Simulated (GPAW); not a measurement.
Runs of GPAW 26.7.0 on SiC (Moissanite 3C). It takes space group F-43m (No. 216, cubic). Conventional cell: a = 4.358 Å, b = 4.358 Å, c = 4.358 Å, α = 90.00°, β = 90.00°, γ = 90.00°. Si (site symmetry -43m) has 4 C at 1.89 Å as nearest neighbours. C (site symmetry -43m) has 4 Si at 1.89 Å as nearest neighbours. 

```tsv
task	level	potentials or basis	cell	k mesh	cutoff (eV)	smearing	optimizer	fmax	max steps	convergence	eigensolver	gap on the mesh (eV)	pressure (GPa)	V0 of scaled cells (Å³/atom)	B0 (GPa)
equation of state	AM05	PAW data sets generated in the run's folder for this functional, pw	as given	10 × 10 × 10	800	fermi-dirac 0.05 eV	-	-	-	-	-	-	-	10.38	221
equation of state	WC	PAW data sets generated in the run's folder for this functional, pw	as given	10 × 10 × 10	800	fermi-dirac 0.05 eV	-	-	-	-	-	-	-	10.40	221
relaxation of cell and atoms	PBEsol+D3	PAW data sets generated in the run's folder for this functional, pw	relaxed	10 × 10 × 10	800	fermi-dirac 0.05 eV	BFGS	0.02 eV/Å	60	density=1e-05 forces=0.0001	-	(b)	0.0	-	-
band structure	OLYP	PAW data sets generated in the run's folder for this functional, pw	as given	10 × 10 × 10	800	fermi-dirac 0.05 eV	-	-	-	-	davidson	(a)	3.2	-	-
```

Alike in all rows: no spin polarisation.

Question: Fill in the values left out.

Answer: (a) 1.40; (b) 1.23.

Caveats: the real-space grid changes only in steps as the cell moves (some runs).

A k mesh can miss the band edges.

Not every run made on this cell is shown here.

Wall time of the runs with 2 atoms in the input: OLYP band structure, 29 s; PBEsol+D3 cell relaxation, 34 s; AM05 equation of state, 62 s; WC equation of state, 79 s. They ran on one thread of Arm Neoverse V1 or Intel Xeon Platinum 8488C (Sapphire Rapids). The times give a sense of scale, and aren't a controlled comparison. The hosts were shared with other jobs, which can slow a run.
